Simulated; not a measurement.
**BiO: equation of state with PBEsol**

The system is BiO.

```
CELL_PARAMETERS angstrom
1.99990 1.15464 3.12233
-1.99990 1.15464 3.12233
0.00000 -2.30928 3.12233
ATOMIC_POSITIONS crystal
Bi 0.00727 0.00727 0.00727
O 0.26773 0.26773 0.26773
```

The cell comes from a database or a generator and needn't be the stable form of this composition.

| Quantity | Value |
| --- | --- |
| Program | unnamed code |
| Task | equation of state |
| Functional | PBEsol |
| Potentials or basis | PseudoDojo standard |
| Cutoff | 1143 eV |
| Density cutoff | 4572 eV |
| k mesh | 8 × 8 × 8 |
| Occupations | fermi-dirac, width 0.05 eV |
| Spin | no spin polarisation |

* Equilibrium volume: 20.83 Å³/atom
* Bulk modulus at fixed shape and positions: 88 GPa
* Pressure derivative of the bulk modulus: 4.5

Energy against volume, from the lowest point:
```
volume (Å³/atom)  energy (meV/atom)
          20.332               3.37
          20.765               0.00
          21.197               1.63
          21.630               7.73
          22.063              17.81
          22.495              31.45
          22.928              48.26
```

All runs of the series together: 83 s on 2 threads of AMD EPYC 7R43 64-Core Processor (Zen 3), with other jobs on the host.

Caveat: the cell was scaled at fixed shape and fractional positions, which overstates the stiffness of a crystal with free parameters, most of all of layers and chains.
